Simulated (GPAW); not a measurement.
ZrH in GPAW: convergence with plane-wave cutoff (eV)

Crystal: ZrH.

```
CELL_PARAMETERS angstrom
3.24279 0.00000 0.00000
0.00000 3.24279 0.00000
0.00000 0.00000 4.94800
ATOMIC_POSITIONS crystal
Zr 0.50000 0.00000 0.50000
Zr 0.00000 0.50000 0.00000
H 0.00000 0.00000 0.25000
H 0.00000 0.00000 0.75000
```

| Quantity | Value |
| --- | --- |
| Program | GPAW 26.7.0 |
| Task | convergence study |
| Functional | PBE |
| Potentials or basis | GPAW PAW data sets (gpaw-data 1.2.1) |
| Cutoff | 200 eV |
| Basis | pw |
| k mesh | 6 × 6 × 4 |
| Occupations | fermi-dirac, width 0.05 eV |
| Spin | no spin polarisation |

These are the settings of the first run; the series varies plane-wave cutoff (eV), with any setting tied to it.

Hardware: 1 thread of Arm Neoverse V1 (shared host).

Q: The values tried are 200, 250, 300, 350, 400, 500, 600, 800, 1000, loosest first. From which on does the pressure stay within 0.1 GPa of the tightest run that finished?

A: From 800 on.

```tsv
plane-wave cutoff (eV)	energy less the tightest run, at zero smearing (meV/atom)	pressure (GPa)	SCF cycles	CPU time (s)	peak memory (GiB)
200	277.01	-4.10	10	12	0.13
250	168.20	-1.68	10	12	0.14
300	121.52	-1.22	9	14	0.14
350	80.95	-1.46	10	18	0.15
400	46.76	-1.16	10	21	0.16
500	11.77	-0.09	10	36	0.17
600	2.31	0.44	9	32	0.19
800	0.13	0.60	10	67	0.24
1000	0.00	0.61	9	72	0.28
```

Against the tightest run, the energy stays within 1 meV/atom from 800 on. The tightest run that finished is the yardstick and may itself not be fully converged.
